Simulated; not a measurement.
The system is NbRu.

```
Ru Nb
1.0
     3.00000    0.00000    0.00000
     0.00000    3.00000    0.00000
     0.00000    0.00000    3.38000
Ru Nb
1 1
Direct
  0.50000 0.50000 0.50000
  0.00000 0.00000 0.00000
```

```yaml
Program: an electronic-structure code
Task: relaxation of cell and atoms
Functional: revPBE
Dispersion: D4
Potentials_or_basis: built-in PAW
Cutoff: "420 eV (not typed: the program's choice for these potentials)"
k_mesh: 9 × 9 × 8
Occupations: fermi-dirac, width 0.05 eV
Spin: no spin polarisation
```

At the start: volume 15.21 Å³/atom.

Problem. How do energy, volume and symmetry change on relaxing?

Solution. It ends after 5 steps and the volume is 15.72 Å³/atom (+3.4 %); space group P4/mmm (No. 123, to 0.05 Å).

Step by step:
```tsv
step	energy change (eV)	largest force (eV/Å)	volume (Å³)
1	0.0000	0.0000	30.42
2	-0.0287	0.0000	31.54
3	-0.0289	0.0000	31.45
4	-0.0290	0.0000	31.44
5	-0.0293	0.0000	31.44
```

Final structure:
```
Ru Nb
1.0
     3.05107    0.00000    0.00000
     0.00000    3.05107    0.00000
     0.00000    0.00000    3.37777
Ru Nb
1 1
Direct
  0.50000 0.50000 0.50000
  0.00000 0.00000 0.00000
```

Caveat: the plane-wave basis is chosen anew once the cell has moved, so the energies of steps on either side of that aren't comparable; pairwise dispersion overbinds metals, which lowers pressure and volume; the PAW data sets come from PBE, with cores solved anew for the run's functional, which leaves a small shift of forces and pressure.

Timing: the revPBE+D4 cell relaxation behind this (2 atoms in its input) needed 18 s of wall time on 2 threads of Intel Xeon at 2.5 GHz (Skylake/Cascade Lake), with a peak memory of 0.39 GiB. Command: `dft run input.yaml --threads 2 --pin off --max-ram 5632MiB --backend cpu --events-out ev --progress --plain --runs-dir out`. The host was shared with other jobs. The program was a development build.
